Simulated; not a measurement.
Ta2C: clamped-ion strain scan

Computed with DFT r2SCAN, scalar-relativistic, plane waves, PAW. Cutoff 500 eV, Γ-centred 18×18×10 k-points, Gaussian smearing of 0.15 eV. Spin–orbit coupling is left out, which can shift energies with elements as heavy as these. No spin polarisation. Energies are free energies at this smearing, counted from the undisturbed cell; pressure is positive in compression.

The undisturbed cell (relaxed at this level):

```yaml
crystal:
  lattice:
    - [3.11016, 0.00000, 0.00000]
    - [-1.55508, 2.69348, 0.00000]
    - [0.00000, 0.00000, 4.94230]
  atoms:
    - { symbol: Ta, position: [0.33333, 0.66667, 0.25356] }
    - { symbol: Ta, position: [0.66667, 0.33333, 0.74644] }
    - { symbol: C, position: [0.00000, 0.00000, 0.00000] }
```

The cell is strained by ε times the Voigt pattern (1, 0, 0, 0, 0, 0) (xx, yy, zz, yz, xz, xy; engineering shear) with fractional coordinates fixed. The cell is metallic on the mesh throughout.

```tsv
ε	ΔE (meV/atom)	stress summed along the pattern (GPa, tension positive)	pressure (GPa)
-0.0600	91.2	?	?
-0.0300	21.0	-16.87	9.4
0.0000	0.0	0.00	0.0
0.0450	39.9	19.61	-11.1
```

Q: Give the withheld values.

A: stress summed along the pattern (GPa, tension positive) at ε = -0.0600: -38.33; pressure (GPa) at ε = -0.0600: 20.7.

Cost: 4 runs of about 9.8 core-minutes in all, on Intel Xeon Processor @ 2.50GHz (Skylake/Cascade Lake) (shared hosts).